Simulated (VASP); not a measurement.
**TmIr in VASP: the effect of starting spin order**

TmIr:

```xyz
2
Lattice="3.3530 0.0000 0.0000 0.0000 3.3530 0.0000 0.0000 0.0000 3.3530" Properties=species:S:1:pos:R:3 pbc="T T T"
Ir    0.0000    0.0000    0.0000
Tm    1.6765    1.6765    1.6765
```

Alike in all runs:

```yaml
Program: VASP 6.6.1
Task: single point
Functional: r2SCAN
Potentials_or_basis: VASP PAW PBE potentials, release 64 (Ir, Tm)
Cutoff: 520 eV
k_mesh: 6 × 6 × 6
Occupations: fermi-dirac, width 0.05 eV
```

```csv
starting spin order,energy over the lowest run (meV/atom),pressure (GPa),final net moment (μB),final largest site moment (μB)
"antiferromagnetic start, larger moments",0.0,2.0,-2.06,1.68
non-magnetic,?,?,?,?
ferromagnetic,0.0,2.0,2.06,1.68
antiferromagnetic,3.6,1.2,-1.77,1.68
ferrimagnetic,0.0,2.2,-2.06,1.68
random collinear,3.6,1.1,-1.78,1.68
```

What does the run with starting spin order non-magnetic give?

Energy over the lowest run 526.0 meV/atom; pressure 1.6 GPa; final net moment 0.00 μB; final largest site moment 0.00 μB.

Caveats: the PAW data sets were made with another functional, which shifts forces and pressure a little; the magnetic or orbital state may not be the lowest (some runs).

Run times: 6 timed runs behind this (r2SCAN single point; inputs of 2 atoms) needed 2 to 8.3 min of wall time each (median 5.6 min), on one MPI rank of Intel Xeon Platinum 8488C (Sapphire Rapids). Launch command: `mpirun -np 1 vasp_std > vasp.out`. The hosts were shared with other jobs, which can slow a run.
